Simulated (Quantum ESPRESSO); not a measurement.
# SiO2 (Ima2) in Quantum ESPRESSO: reference runs

Aim: a first look at SiO2 with PBE, on the cell as given and on a disturbed one.

All numbers are computed with Quantum ESPRESSO 7.5; they aren't measurements. Logs are shortened: lines on timing, memory, paths and dates and some standing lists are left out, and cuts for length are marked.

### Step 1. Starting point

Symmetry: Ima2, No. 46, orthorhombic system. The conventional cell has a = 10.217 Å, b = 7.958 Å, c = 4.957 Å, α = 90.00°, β = 90.00°, γ = 90.00°. Around Si (site symmetry 1) lie 4 O at 1.61 to 1.62 Å. O (site symmetry 2) has 2 Si at 1.61 Å as nearest neighbours. Around O (site symmetry m) lie 2 Si at 1.62 Å. O (site symmetry 1) is surrounded by 2 Si at 1.62 Å.

### Step 2. Single point, PBE

Contents of pw.in:

```
&CONTROL
  calculation = 'scf'
  prefix = 'pwscf'
  outdir = './tmp'
  pseudo_dir = './pseudo'
  tprnfor = .true.
  tstress = .true.
  disk_io = 'nowf'
/
&SYSTEM
  ibrav = 0
  nat = 12
  ntyp = 2
  ecutwfc = 55
  ecutrho = 440
  nbnd = 43
  occupations = 'smearing'
  smearing = 'fd'
  degauss = 0.00367493
/
&ELECTRONS
  conv_thr = 2.4d-09
  electron_maxstep = 120
  mixing_beta = 0.5
/
ATOMIC_SPECIES
Si    28.0850 Si.pbe-n-rrkjus_psl.1.0.0.UPF
O     15.9990 O.pbe-n-kjpaw_psl.0.1.UPF
CELL_PARAMETERS angstrom
  -5.1085000000    3.9789500000    2.4782500000
   5.1085000000   -3.9789500000    2.4782500000
   5.1085000000    3.9789500000   -2.4782500000
ATOMIC_POSITIONS crystal
Si     0.1434000000    0.8981700000    0.0415700000
Si     0.8566000000    0.1018300000    0.9584300000
Si     0.1434000000    0.6018300000    0.7452300000
Si     0.8566000000    0.3981700000    0.2547700000
O      0.9056900000    0.9056900000    0.0000000000
O      0.9056900000    0.4056900000    0.5000000000
O      0.0339000000    0.7084300000    0.8254700000
O      0.8829600000    0.2084300000    0.1745300000
O      0.1246400000    0.7359000000    0.2300800000
O      0.5058200000    0.8945600000    0.7699200000
O      0.1246400000    0.3945600000    0.8887400000
O      0.5058200000    0.2359000000    0.1112600000
K_POINTS automatic
6 6 6 0 0 0
```

Potentials or basis: SSSP 1.3 efficiency PBE.

The run is started by

```bash
$ OMP_NUM_THREADS=1 mpirun -n 2 pw.x -nk 2 -in pw.in > pw.out
```

pw.out:

```text
This program is part of the open-source Quantum ESPRESSO suite
     for quantum simulation of materials; please cite
         "P. Giannozzi et al., J. Phys.:Condens. Matter 21 395502 (2009);
         "P. Giannozzi et al., J. Phys.:Condens. Matter 29 465901 (2017);
         "P. Giannozzi et al., J. Chem. Phys. 152 154105 (2020);
     in publications or presentations arising from this work. More details at

     file O.pbe-n-kjpaw_psl.0.1.UPF: wavefunction(s)  2P renormalized
     Message from routine setup:
     using ibrav=0 with symmetry is DISCOURAGED, use correct ibrav instead

     K-points division:     npool     =       2
     Subspace diagonalization in iterative solution of the eigenvalue problem:
     a serial algorithm will be used

     G-vector sticks info
     --------------------
     sticks:   dense  smooth     PW     G-vecs:    dense   smooth      PW
     Sum        4019    1995    629               211985    74837   13019

     Using Slab Decomposition

     bravais-lattice index     =            0
     lattice parameter (alat)  =      13.1020  a.u.
     unit-cell volume          =    1359.7641 (a.u.)^3
     number of atoms/cell      =           12
     number of atomic types    =            2
     number of electrons       =        64.00
     number of Kohn-Sham states=           43
     kinetic-energy cutoff     =      55.0000  Ry
     charge density cutoff     =     440.0000  Ry
     scf convergence threshold =      2.4E-09
     mixing beta               =       0.5000
     number of iterations used =            8  plain     mixing
     Exchange-correlation= SLA  PW   PBX  PBC
                           (   1   4   3   4   0   0   0)

     celldm(1)=  13.102023  celldm(2)=   0.000000  celldm(3)=   0.000000
     celldm(4)=   0.000000  celldm(5)=   0.000000  celldm(6)=   0.000000

     crystal axes: (cart. coord. in units of alat)
               a(1) = (  -0.736807   0.573890   0.357442 )
               a(2) = (   0.736807  -0.573890   0.357442 )
               a(3) = (   0.736807   0.573890  -0.357442 )

     reciprocal axes: (cart. coord. in units 2 pi/alat)
               b(1) = (  0.000000  0.871246  1.398828 )
               b(2) = (  0.678604 -0.000000  1.398828 )
               b(3) = (  0.678604  0.871246  0.000000 )

     PseudoPot. # 1 for Si read from file:
     Si.pbe-n-rrkjus_psl.1.0.0.UPF
     Pseudo is Ultrasoft + core correction, Zval =  4.0
     Generated using "atomic" code by A. Dal Corso  v.5.1
     Using radial grid of 1141 points,  6 beta functions with:
                l(1) =   0
                l(2) =   0
                l(3) =   1
                l(4) =   1
                l(5) =   2
                l(6) =   2
     Q(r) pseudized with 0 coefficients

     PseudoPot. # 2 for O  read from file:
     O.pbe-n-kjpaw_psl.0.1.UPF
     Pseudo is Projector augmented-wave + core cor, Zval =  6.0
     Generated using "atomic" code by A. Dal Corso  v.5.0.99 svn rev. 10869
     Shape of augmentation charge: BESSEL
     Using radial grid of 1095 points,  4 beta functions with:
                l(1) =   0
                l(2) =   0
                l(3) =   1
                l(4) =   1
     Q(r) pseudized with 0 coefficients

     atomic species   valence    mass     pseudopotential
     Si                4.00    28.08500     Si( 1.00)
     O                 6.00    15.99900     O ( 1.00)

      4 Sym. Ops. (no inversion) found ( 2 have fractional translation)

   Cartesian axes

     site n.     atom                  positions (alat units)
         1        Si     tau(   1) = (   0.5867491  -0.4092987   0.3574420  )
         2        Si     tau(   2) = (   0.1500582   0.9831891   0.0000000  )
         3        Si     tau(   3) = (   0.8868654   0.1645918   0.0000000  )
         4        Si     tau(   4) = (  -0.1500582   0.4092987   0.3574420  )
         5        O      tau(   5) = (  -0.0000000  -0.0000000   0.6474633  )
         6        O      tau(   6) = (   0.0000000   0.5738904   0.2900213  )
         7        O      tau(   7) = (   1.1052109   0.0866230  -0.0297177  )
         8        O      tau(   8) = (  -0.3684036   0.4872674   0.3277243  )
         9        O      tau(   9) = (   0.6199054  -0.2187556   0.2253529  )
        10        O      tau(  10) = (   0.8537091   0.2187556   0.2253529  )
        11        O      tau(  11) = (   0.8537091   0.3551349  -0.1320891  )
        12        O      tau(  12) = (  -0.1169018   0.2187556   0.2253529  )

     number of k points=    46  Fermi-Dirac smearing, width (Ry)=  0.0037
                       cart. coord. in units 2pi/alat
        k(    1) = (   0.0000000   0.0000000   0.0000000), wk =   0.0092593
        k(    2) = (   0.1131006   0.1452077   0.0000000), wk =   0.0370370
        k(    3) = (   0.2262012   0.2904155   0.0000000), wk =   0.0370370
        k(    4) = (  -0.3393018  -0.4356232   0.0000000), wk =   0.0185185
        k(    5) = (   0.1131006  -0.0000000   0.2331380), wk =   0.0370370
        k(    6) = (   0.2262012   0.1452077   0.2331380), wk =   0.0740741
[... 38 lines left out ...]
        k(   45) = (  -0.4524023  -0.0000000  -0.0000000), wk =   0.0185185
        k(   46) = (  -0.6786035  -0.8712464  -1.3988282), wk =   0.0092593

     Dense  grid:   211985 G-vectors     FFT dimensions: (  90,  90,  90)

     Smooth grid:    74837 G-vectors     FFT dimensions: (  64,  64,  64)

     Initial potential from superposition of free atoms

     starting charge      63.9978, renormalised to      64.0000
     Starting wfcs are   48 randomized atomic wfcs
     Checking if some PAW data can be deallocated...

     Self-consistent Calculation

     iteration #  1     ecut=    55.00 Ry     beta= 0.50
     Davidson diagonalization with overlap
     ethr =  1.00E-02,  avg # of iterations =  3.5

     total energy              =    -379.30537702 Ry
     estimated scf accuracy    <       3.08608770 Ry
[... 71 lines left out ...]
     iteration # 12     ecut=    55.00 Ry     beta= 0.50
     Davidson diagonalization with overlap
     ethr =  4.75E-12,  avg # of iterations =  2.1

     End of self-consistent calculation

          k = 0.0000 0.0000 0.0000 (  9345 PWs)   bands (ev):

   -19.4542 -18.4836 -17.9944 -17.9582 -17.4253 -17.3640 -17.3495 -17.3062
    -8.1743  -7.9561  -7.5001  -5.6161  -5.5582  -5.2660  -5.2580  -4.7373
    -3.5583  -2.8789  -2.5967  -2.3640  -2.0383  -1.9096  -1.8508  -1.6901
    -1.5418  -1.3410  -1.2981  -1.1151  -0.9107  -0.7534  -0.4948  -0.3330
     5.6712   9.0340   9.2386   9.2691   9.3967   9.6658   9.6937   9.8439
    10.0285  10.8133  11.0329
[... 21 lines left out ...]
   -19.2924 -18.8397 -18.1067 -17.6720 -17.3810 -17.3575 -17.3387 -17.3208
    -8.7101  -7.9514  -6.7382  -5.7835  -5.3976  -5.2957  -5.0565  -5.0510
    -3.4594  -2.9522  -2.4915  -2.4130  -2.3328  -2.0939  -1.7851  -1.7721
    -1.5747  -1.4670  -1.3412  -1.0217  -0.7674  -0.7592  -0.3715  -0.2375
     6.8019   7.2650   9.0724   9.2589   9.4543   9.7718   9.8624  10.0611
    10.3415  10.6711  10.9933

          k = 0.1131-0.0000 0.2331 (  9378 PWs)   bands (ev):

   -19.3801 -18.4388 -18.1861 -17.9093 -17.4176 -17.3724 -17.3535 -17.3152
    -8.2349  -7.6651  -7.5830  -5.6359  -5.5275  -5.2697  -5.1841  -4.7266
    -3.5321  -2.9804  -2.7401  -2.3673  -1.9534  -1.9302  -1.8954  -1.8220
    -1.5620  -1.3613  -1.2992  -1.1057  -0.9236  -0.7344  -0.5210  -0.2735
     6.0233   8.9397   9.1550   9.2477   9.3829   9.6485   9.6790   9.9037
    10.1281  10.8523  10.9377
[... 30 lines left out ...]
   -19.3154 -18.6460 -18.1416 -17.8109 -17.4090 -17.3684 -17.3536 -17.3180
    -8.4331  -7.9137  -7.0024  -5.7752  -5.4215  -5.2600  -5.1943  -4.8000
    -3.5138  -3.0124  -2.6483  -2.4292  -2.2365  -2.0120  -1.7742  -1.7255
    -1.5621  -1.4136  -1.3373  -0.9882  -0.9333  -0.7292  -0.5265  -0.2142
     6.3998   8.2753   8.8649   9.2460   9.3536   9.5725   9.8389  10.2240
    10.4431  10.7097  11.0231

          k = 0.0000-0.1452 0.2331 (  9379 PWs)   bands (ev):

   -19.3762 -18.4913 -18.0708 -17.9745 -17.4206 -17.3625 -17.3618 -17.3154
    -8.0897  -8.0149  -7.3580  -5.6749  -5.4934  -5.2438  -5.2275  -4.7266
    -3.5403  -2.9670  -2.7255  -2.3950  -2.0664  -1.9358  -1.8170  -1.7790
    -1.5262  -1.3901  -1.3284  -1.0542  -0.9191  -0.6772  -0.6157  -0.2621
     6.0576   8.9069   8.9131   9.2326   9.4640   9.5406   9.7384   9.9837
    10.3016  10.7938  11.0346

          k = 0.2262-0.0000 0.4663 (  9385 PWs)   bands (ev):

   -19.1691 -18.5027 -18.3143 -17.9821 -17.4024 -17.3924 -17.3492 -17.3346
    -8.1872  -7.7886  -7.0987  -5.9364  -5.2936  -5.2087  -5.0495  -4.7576
    -3.4687  -3.2293  -2.8280  -2.4194  -2.3315  -2.0206  -1.8521  -1.7028
    -1.6574  -1.4187  -1.2626  -1.0707  -0.9357  -0.9120  -0.3639  -0.1936
     6.9131   8.9442   8.9798   9.0925   9.1768   9.5540   9.7110   9.9235
    10.3231  10.4208  11.0177
[... 30 lines left out ...]
   -19.1652 -18.4949 -18.3455 -17.9616 -17.4184 -17.3718 -17.3564 -17.3319
    -8.3102  -7.6256  -7.1088  -5.9236  -5.2773  -5.2387  -5.1032  -4.7291
    -3.5023  -3.1773  -2.8007  -2.6029  -2.3648  -1.9242  -1.8707  -1.7048
    -1.4978  -1.4802  -1.2977  -1.0127  -0.9468  -0.7965  -0.5624  -0.1229
     7.0062   8.7660   8.8315   9.0303   9.2982   9.6188   9.7261   9.7582
    10.1556  10.5704  11.0419

          k = 0.1131-0.1452 0.4663 (  9394 PWs)   bands (ev):

   -19.1956 -18.4489 -18.2525 -18.0702 -17.4141 -17.3828 -17.3526 -17.3333
    -8.0800  -7.8222  -7.2099  -5.8841  -5.3023  -5.2151  -5.1018  -4.7122
    -3.4982  -3.1658  -2.8559  -2.4908  -2.3467  -1.9044  -1.8745  -1.7308
    -1.5850  -1.4497  -1.2666  -1.0495  -0.9239  -0.8441  -0.4902  -0.1720
     6.8271   8.8627   9.0341   9.0919   9.2906   9.4797   9.7621   9.9514
    10.2562  10.4663  10.9424
[... 192 lines left out ...]
   -19.3272 -18.7159 -18.2694 -17.5883 -17.3851 -17.3783 -17.3295 -17.3138
    -8.8262  -7.6381  -6.9903  -5.6825  -5.4938  -5.4006  -5.0182  -4.9259
    -3.4624  -2.9846  -2.5621  -2.3354  -2.3007  -1.9910  -1.9350  -1.7383
    -1.5942  -1.3660  -1.3062  -1.0720  -0.9714  -0.6782  -0.3123  -0.2354
     6.3329   8.1137   9.1236   9.1967   9.2854   9.5111   9.9585  10.0592
    10.4939  10.5412  10.9231

          k =-0.2262 0.0000 0.0000 (  9367 PWs)   bands (ev):

   -19.4012 -18.5670 -18.2346 -17.6915 -17.4050 -17.3782 -17.3351 -17.3087
    -8.6141  -7.6198  -7.3328  -5.6230  -5.5222  -5.3611  -5.1303  -4.8173
    -3.5096  -2.9239  -2.6090  -2.3232  -2.1241  -2.0369  -1.8245  -1.7421
    -1.6021  -1.3216  -1.2870  -1.1215  -0.9644  -0.7031  -0.3880  -0.2805
     5.9379   8.6859   9.0804   9.3071   9.4400   9.5002   9.8747  10.0472
    10.1721  10.4500  10.9482
[... 57 lines left out ...]
   -19.0646 -18.9851 -18.4709 -17.4012 -17.3694 -17.3369 -17.3325 -17.3153
    -9.2215  -7.3111  -6.3549  -6.1743  -5.6587  -5.3003  -5.1255  -4.7202
    -3.3884  -3.1626  -2.5756  -2.4578  -2.1902  -2.1478  -2.0164  -1.7778
    -1.5132  -1.4521  -1.2693  -1.0919  -1.0374  -0.6344  -0.1610  -0.1403
     7.5826   7.6252   8.2246   8.5431   9.2453   9.5111  10.2100  10.6053
    10.6692  10.7155  10.9034

     the Fermi energy is     3.7627 ev

!    total energy              =    -380.29568081 Ry
     estimated scf accuracy    <          9.4E-11 Ry
     smearing contrib. (-TS)   =       0.00000000 Ry
     internal energy E=F+TS    =    -380.29568081 Ry

     The total energy is F=E-TS. E is the sum of the following terms:
     one-electron contribution =    -266.84981879 Ry
     hartree contribution      =     162.46563853 Ry
     xc contribution           =     -85.83429800 Ry
     ewald contribution        =    -114.09201096 Ry
     one-center paw contrib.   =     -75.98519157 Ry

     convergence has been achieved in  12 iterations

     Forces acting on atoms (cartesian axes, Ry/au):

     atom    1 type  1   force =     0.00712165   -0.00477994    0.00112834
     atom    2 type  1   force =    -0.00712165    0.00477994    0.00112834
     atom    3 type  1   force =    -0.00712165   -0.00477994    0.00112834
     atom    4 type  1   force =     0.00712165    0.00477994    0.00112834
     atom    5 type  2   force =     0.00000000   -0.00000000    0.00347772
     atom    6 type  2   force =     0.00000000   -0.00000000    0.00347772
     atom    7 type  2   force =    -0.00000000   -0.01584391   -0.00657872
     atom    8 type  2   force =    -0.00000000    0.01584391   -0.00657872
     atom    9 type  2   force =     0.00638647    0.00558089    0.00042216
     atom   10 type  2   force =    -0.00638647   -0.00558089    0.00042216
     atom   11 type  2   force =    -0.00638647    0.00558089    0.00042216
     atom   12 type  2   force =     0.00638647   -0.00558089    0.00042216

     Total force =     0.034650     Total SCF correction =     0.000020

     Computing stress (Cartesian axis) and pressure

          total   stress  (Ry/bohr**3)                   (kbar)     P=       33.08
   0.00022581  -0.00000000   0.00000000           33.22       -0.00        0.00
  -0.00000000   0.00025235   0.00000000           -0.00       37.12        0.00
   0.00000000   0.00000000   0.00019650            0.00        0.00       28.91

=------------------------------------------------------------------------------=
   JOB DONE.
=------------------------------------------------------------------------------=
```

Run time: 3.6 min. Hardware: 2 MPI ranks of Arm Neoverse V2, shared host; peak memory 1.2 GiB.

What came out:

- Free energy: -5174.1863 eV
- Pressure: 3.3 GPa
- Largest force: 0.441 eV/Å
- Band gap on the k mesh: 5.73 eV, indirect (least direct gap 6.00 eV)

Forces in eV/Å, atoms in the order of the input:
```
Si   0.183 -0.123  0.029
Si  -0.183  0.123  0.029
Si  -0.183 -0.123  0.029
Si   0.183  0.123  0.029
O    0.000  0.000  0.089
O    0.000  0.000  0.089
O    0.000 -0.407 -0.169
O    0.000  0.407 -0.169
O    0.164  0.143  0.011
O   -0.164 -0.143  0.011
O   -0.164  0.143  0.011
O    0.164 -0.143  0.011
```

Levels at points of the mesh, in eV from the valence-band top:
| k point | band 30 | band 31 | band 32 | band 33 | band 34 | band 35 |
| --- | --- | --- | --- | --- | --- | --- |
| (0.00, 0.00, 0.00) | -0.70 | -0.44 | -0.28 | 5.73 | 9.09 | 9.29 |
| (0.00, 0.00, -0.50) | -0.70 | -0.32 | -0.18 | 6.86 | 7.32 | 9.13 |
| (0.00, -0.50, 0.00) | -0.89 | -0.16 | -0.16 | 8.08 | 8.08 | 9.08 |
| (0.00, -0.50, -0.50) | -0.77 | -0.46 | 0.00 | 7.97 | 8.66 | 8.90 |
| (-0.50, -0.50, -0.50) | -0.58 | -0.11 | -0.08 | 7.64 | 7.68 | 8.28 |

A k mesh can miss the band edges. As with any semilocal functional, this PBE gap is likely too small.

[end of part 1 of 2]
